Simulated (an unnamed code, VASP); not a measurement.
## CuCl2: VASP beside the unnamed code

The input INCAR:

```
  PREC = Accurate
  ENCUT = 520
  EDIFF = 1E-7
  ISMEAR = -1
  SIGMA = 0.05
  LREAL = False
  LASPH = True
  NELM = 80
  ALGO = Normal
  ISIF = 2
  LWAVE = False
  LCHARG = False
  GGA = PE
  NBANDS = 20
```

KPOINTS

```
Automatic mesh
0
Gamma
  8 8 8
```

File POSCAR:

```
CuCl2
1.0
   -2.2397252621      2.2397252621      6.8138619953
    2.2397252621     -2.2397252621      6.8138619953
    2.2397252621      2.2397252621     -6.8138619953
Cu Cl
1 2
Direct
    0.0000000000      0.0000000000      0.0000000000
    0.0000000000      0.5000000000      0.5000000000
    0.5000000000      0.0000000000      0.5000000000
```

input.yaml

```yaml
crystal:
  lattice:
    - [-2.2397252621, 2.2397252621, 6.8138619953]
    - [2.2397252621, -2.2397252621, 6.8138619953]
    - [2.2397252621, 2.2397252621, -6.8138619953]
  atoms:
    - { symbol: Cu, position: [0.0, 0.0, 0.0] }
    - { symbol: Cl, position: [0.0, 0.5, 0.5] }
    - { symbol: Cl, position: [0.5, 0.0, 0.5] }
hamiltonian:
  xc: pbe
  pseudopotentials: { kind: paw }
kpoints:
  mp_grid: { grid: [8, 8, 8] }
scf:
  occupations: { method: fermi_dirac, width: 0.05 }
output:
  forces: true
  stress: true
  eigenvalues: true
```

Change from the starting cell: volume scaled by 0.98.

Alike in both runs: task single point; functional PBE; k mesh 8 × 8 × 8; occupations fermi-dirac, width 0.05 eV; no spin polarisation.

|  | VASP | unnamed code |
| --- | --- | --- |
| version | VASP 6.6.1 | unnamed code |
| potentials or method | VASP PAW PBE potentials, release 64 (Cu, Cl) | unnamed-code PAW |
| plane-wave cutoff (eV) | 520 | 420 |
| valence electrons in the cell | 25 | 33 |

```csv
,VASP,unnamed code,unnamed code less VASP
gap on the k mesh at the Fermi level (eV),none,none,-
pressure (GPa),0.8,0.8,-0.01
largest component of the traceless stress (GPa),0.81,0.78,-0.034
```

A gap of «none» marks a metal or a gap that the smearing closes. The functional is the same, so the differences come from potentials, cutoffs and numerics. The two sets of potentials don't hold the same shells in valence.

Caveats: an odd number of electrons without spin polarisation forces a metal; a magnetic or distorted state may lie lower; the run has no spin polarisation; semilocal functionals often make such compounds metallic where correlation or magnetic order opens a gap, which also shifts bond lengths.

Cost of the runs:

- unnamed code: 3.9 s of wall time on 2 threads of an Arm Neoverse V2, started by `dft run input.yaml --threads 2 --pin off --max-ram 5120MiB --backend cpu --events-out ev --progress --plain --runs-dir out`.

Each time is that of a single run on a shared host, so it is rough. A time includes anything else that the run computed. The unnamed code was a development build.
